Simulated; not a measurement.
A point defect in SiC

Theory: DFT r2SCAN, scalar-relativistic, plane waves, PAW. (500 eV cutoff, 2×2×2 k-mesh, Gaussian smearing of 0.01 eV, collinear spin)

Host crystal, relaxed:

```
Si C
1.0
     3.07756    0.00000    0.00000
    -1.53878    2.66524    0.00000
     0.00000    0.00000   10.07677
Si C
4 4
Direct
  0.66667 0.33333 0.93784
  0.33333 0.66667 0.43784
  0.00000 0.00000 0.68789
  0.00000 0.00000 0.18789
  0.66667 0.33333 0.74980
  0.33333 0.66667 0.24980
  0.00000 0.00000 0.50046
  0.00000 0.00000 0.00046
```

Supercell of 32 atoms, rows in host cell vectors: 2 0 0; 0 2 0; 0 0 1. Atoms relax at the host's cell from a start displaced at random by 0.06 Å near the defect, so other minima may exist. The cell is small, so energies carry finite-size errors of tenths of an eV. The host's Kohn–Sham gap is 2.60 eV. Atoms are taken from and returned to the elements' standard states. Charged cells are corrected for image charges with the computed static dielectric tensor (mean 10.0) and aligned with the host's potential at far atoms (alignment terms reach 0.33 eV; the program doubts the alignment in some charges, where it is up to 0.33 eV). No band-filling term is added, and the Fermi level counts from the host's valence band top.

With moments and this functional the run may sit in a state above the lowest one. Starting moments were lost in some runs.

The defect is a foreign atom on a Si site at (0.667, 0.333, 0.938) of the host cell.

| charge | E_f at the valence band top (eV) | over the neutral state (eV) | moment (μB) | largest move (Å) | atoms near the site |
| --- | --- | --- | --- | --- | --- |
| 0 | 0.97 | 0.00 | 0.00 | 0.13 | 3 C at 1.98 Å, 1 C at 2.00 Å |
| -1 | 3.50 | 2.53 | 0.25 | 0.18 | 4 C at 2.00 Å |

Among the charges computed the stable one is 0 at the valence band top, changing to -1 at 2.53 eV. Without the alignment that the program doubts, the level (0/-1) would lie at 2.86 eV, outside the gap, so these runs don't decide whether the defect changes charge there. Other sites of the defect weren't tried. Fractional moments come from partly filled bands of the small cell.

Question: Which element is it? Judge by the nearest distance in charge 0 and covalent radii.
A. Ca
B. O
C. Hf
D. Ti
E. Ba

Answer: D. The nearest neighbour is C at 1.98 Å, and the summed covalent radii with C are 2.91 Å for Ba, 2.52 Å for Ca, 2.51 Å for Hf, 1.42 Å for O, 2.36 Å for Ti, so Ti fits best. Bonds can miss such sums by a tenth of an ångström or more.

Cost: 3 runs of about 39 core-minutes in all, on Intel Xeon Processor @ 2.50GHz (Skylake/Cascade Lake) (shared hosts).